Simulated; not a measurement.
# LuF₃: energy above given cell and pressure against volume ratio

Results calculated with an electronic-structure code, not measured. Plane-wave density functional theory, PAW datasets, Gaussian smearing 0.05 eV: equation of state, the given cell scaled in volume with shape and atoms relaxed at each volume.

The cell before it is scaled or strained (space group P-3m1, No. 164):
```
LuF3
1.0
      3.8677     0.0000     0.0000
     -1.9338     3.3495     0.0000
      0.0000     0.0000     4.2689
F Lu
3 1
Direct
  0.33330 0.66670 0.60920
  0.66670 0.33330 0.39080
  0.00000 0.00000 0.00000
  0.00000 0.00000 0.50000
```

Settings of every row: paw set soft_2; functional r2SCAN; spin treatment none; moment partition spheres; spin axis none; wave cutoff 500 eV; k mesh 8x8x6; symmetry use detected.

Atom hubbard u: 0 on all atoms.

Limits: the cell comes from a prototype or a list of computed structures and needn't be the stable phase.

```
row  volume ratio  V (Å³/atom)  energy above given cell (meV per atom)  pressure (GPa)
  1          0.96       13.273                                       ?               ?
  2          0.98       13.549                                    1.52           1.871
  3             1       13.826                                       0          -0.088
  4          1.02       14.102                                     1.7           -1.87
  5          1.04       14.379                                    6.32          -3.482
  6          1.07       14.793                                   18.16          -5.631
```

Question: what energy above given cell and pressure should row 1 give?

Worked fit of energy above given cell. Take u = (V_r/V)^(2/3) − 1 with V_r = 14.102 Å³ an atom, which is twice the finite (Eulerian) strain; such expansions in the strain, on which the Birch-Murnaghan equation of state is built, carry the rest volume and the bulk modulus. The shown rows have u = 0.02703, 0.01326, 0, -0.01288, -0.03139. Least squares give energy above given cell = 1.694 − 245.99 × u + 8869.7 × u² meV per atom; a straight line predicts inner rows, each left out in turn, worse (root mean square 3.6 against 0.016 meV per atom). The rows lie off it by -0.01, 0.01, 0.01, -0.01, 0.00. Its lowest point lies at u = 0.0139, or V = 13.81 Å³ an atom, and the curvature there gives the bulk modulus with shape and atoms relaxed, B = (4/9)(1 + u)² E″(u)/V = 94 GPa. The withheld row has u = 0.04122, so the fit gives 1.694 − 245.99 × (0.04122) + 8869.7 × (0.04122)² = 6.62 meV per atom.

The calculation gave 6.61 meV per atom. The fit lies 0.01 meV per atom (0.055 % of the column's range) above it, one unit of the last digit. This row lies beyond the range of the fit.

Worked fit of pressure. Take u = (V_r/V)^(2/3) − 1 with V_r = 14.102 Å³ an atom, which is twice the finite (Eulerian) strain; such expansions in the strain, on which the Birch-Murnaghan equation of state is built, carry the rest volume and the bulk modulus. The shown rows have u = 0.02703, 0.01326, 0, -0.01288, -0.03139. Least squares give pressure = −1.8658 + 129.774 × u + 313.75 × u² GPa; a straight line predicts inner rows, each left out in turn, worse (root mean square 0.13 against 0.0056 GPa). The rows lie off it by 0.000, 0.002, -0.004, 0.003, -0.001. The pressure vanishes at u = 0.0139, or V = 13.81 Å³ an atom, and there the bulk modulus with shape and atoms relaxed is B = −V dP/dV = (2/3)(1 + u) dP/du = 93.6 GPa. The withheld row has u = 0.04122, so the fit gives −1.8658 + 129.774 × (0.04122) + 313.75 × (0.04122)² = 4.017 GPa.

The calculation gave 4.041 GPa. The fit lies 0.024 GPa (0.25 % of the column's range) below it; its largest miss of a shown row is 0.004 GPa. This row lies beyond the range of the fit.

Wall-clock times with 4 atoms in the input, where recorded: r2SCAN fixed-volume relaxation (5 runs), 13 to 14 s each; r2SCAN single point, 22 s. They ran on 2 threads of Intel Xeon 6975P-C (Granite Rapids). Launch command: `dft run input.yaml --threads 2 --pin off --max-ram 3072MiB --backend cpu --events-out ev --progress --plain --runs-dir out`. This isn't a like-for-like benchmark. The hosts were shared, and the program was a development build.
